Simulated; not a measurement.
SnAs: what symmetry allows forces and stress to be

```
Sn As
1.0
     0.00000    3.06589    3.12324
     2.86030    0.06383    3.05942
     2.86030    3.00207    0.06383
Sn As
1 1
Cartesian
  0.1510 0.0000 0.0000
  2.7093 3.0659 3.1232
```

Theory: DFT PBE, scalar-relativistic, plane waves, PAW.

Cutoff 420 eV; k points 12×12×12 on the computed 2-atom cell (Γ-centred); Gaussian smearing, width 0.10 eV; no spin polarisation.

This distorted cell has space group C2, with 2 operations.

**Question.** Without a calculation: in which directions can each atom feel a force?

**Answer.** A force must be left unchanged by every operation that keeps its atom in place, so it lies in the space that those operations leave fixed. Atoms that the group maps onto each other feel forces of one size.
```tsv
atom	site symmetry	operations at the site	equivalent to atom	allowed force (Cartesian)
Sn1	2	2	1	along (1.00, 0.00, 0.00)
As2	2	2	2	along (1.00, 0.00, 0.00)
```

That leaves 2 independent force components of 6, tied by 1 condition that the forces sum to zero, so 1 remains. A relaxation in this cell that keeps the symmetry moves the atoms in these directions alone.

**Question.** And the stress tensor?

**Answer.** It must be invariant under the point group, which leaves 4 independent components: xz, xy vanish.

**Question.** Do the computed values obey this?

**Answer.** Yes. Forces (eV/Å):
```
Sn1 -1.345  0.000  0.000
As2  1.345  0.000  0.000
```

Stress (GPa, compression positive, xx yy zz yz xz xy): 8.72 -5.44 -6.16 -1.03 0.00 0.00. The program imposes the same operations on density, forces and stress, so this confirms the analysis and is no independent test of the calculation.

The PBE single point behind this (2 atoms in its input) took 1.8 min of wall time on one thread (processor not recorded). Launch command: `dft run input.yaml --threads 1 --pin off --max-ram 1331MiB --backend cpu --events-out ev --progress --plain --runs-dir out`. The program was a development build.
